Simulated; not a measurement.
## Computed properties of ZrO

```yaml
crystal:
  lattice:
    - [0.00000, 2.31000, 2.31000]
    - [2.31000, 0.00000, 2.31000]
    - [2.31000, 2.31000, 0.00000]
  atoms:
    - { symbol: Zr, position: [0.00000, 0.00000, 0.00000] }
    - { symbol: O, position: [0.50000, 0.50000, 0.50000] }
```

Atoms are numbered in the order listed.

The geometry is COD entry 9008779, unchecked; take it as a test cell.

Levels of theory: DFT, PBE, all-electron LAPW, scalar-relativistic; DFT, PBE, PAW with the program's default frozen-core files, scalar-relativistic.

For LAPW: a Γ-centred 10×10×10 k mesh, Fermi–Dirac smearing of 0.02 eV, basis error target 0.5 meV/atom, no spin polarisation. PAW takes a cutoff of 420 eV at this cell. The runs share mesh, smearing and spin set-up. Values come from LAPW unless marked.

* Bader charges (from the PAW run): Zr1 +1.55, O2 -1.55 e
* Pressure at this cell: -3.01 GPa
* Density of states at the Fermi level (0.2 eV bin): 0.92 states/eV per cell
* Volume per atom: 12.33 Å³

Question: Löwdin charges (with 0.07 e of the cell spilling out of the atomic basis, so their sizes and signs hang on that basis): what does the calculation give?

Answer: Zr1 0.68, O2 -0.61 e.

Question: Give the computed value. Band gap.

Answer: none: bands cross the Fermi level, a metal.

Of two timed runs behind this (inputs of 2 atoms), the shorter needed 11 s of wall time and the longer 14 s, on one thread (processor not recorded). The program was a development build.
